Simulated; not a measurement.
**TiAu: frozen-core PAW against all-electron methods**

```yaml
crystal:
  lattice:
    - [3.25400, 0.00000, 0.00000]
    - [0.00000, 3.25400, 0.00000]
    - [0.00000, 0.00000, 3.25400]
  atoms:
    - { symbol: Ti, position: [0.50000, 0.50000, 0.50000] }
    - { symbol: Au, position: [0.00000, 0.00000, 0.00000] }
```

Atom numbers follow the list: Ti1, Au2.

The cell is COD entry 1510312, as deposited and not checked against the literature; nothing was relaxed.

Spin polarisation is left out, and whether a magnetic state lies lower isn't shown here.

No spin–orbit coupling, which matters for the heavy atoms here.

Methods: DFT, LDA, PAW with the program's default frozen-core files, scalar-relativistic; DFT, LDA, all-electron LAPW, scalar-relativistic.

For PAW: a Γ-centred 10×10×10 k mesh, Fermi–Dirac smearing of 0.08 eV, cutoff 420 eV, no spin polarisation; the PAW files were made with PBE, and the program remakes their frozen cores for this functional. LAPW targets a basis error of 1 meV/atom. The runs share mesh, smearing and spin set-up. Plane-wave (PAW) pressures include the program's estimate of the Pulay term.

Stress and pressure are positive in compression.

Levels count from the Fermi level.

```json
{"quantity": "pressure (GPa)", "PAW": "-8.96", "LAPW": "-8.96"}
{"quantity": "highest filled level at X (eV)", "PAW": "-0.776", "LAPW": "-0.777"}
{"quantity": "lowest empty level at X (eV)", "PAW": "0.239", "LAPW": "0.239"}
{"quantity": "highest filled level at M (eV)", "PAW": "-0.265", "LAPW": "-0.265"}
{"quantity": "lowest empty level at M (eV)", "PAW": "0.704", "LAPW": "0.705"}
```

PAW's pressure differs from the LAPW value by about 0.01 GPa or less.

Of two timed runs behind this (inputs of 2 atoms), the shorter took 3.2 s of wall time and the longer 12 s, on one thread (processor not recorded). Launch command: `dft run input.yaml --threads 1 --pin off --max-ram 2048MiB --backend cpu --events-out ev --progress --plain --runs-dir out`. The program was a development build.
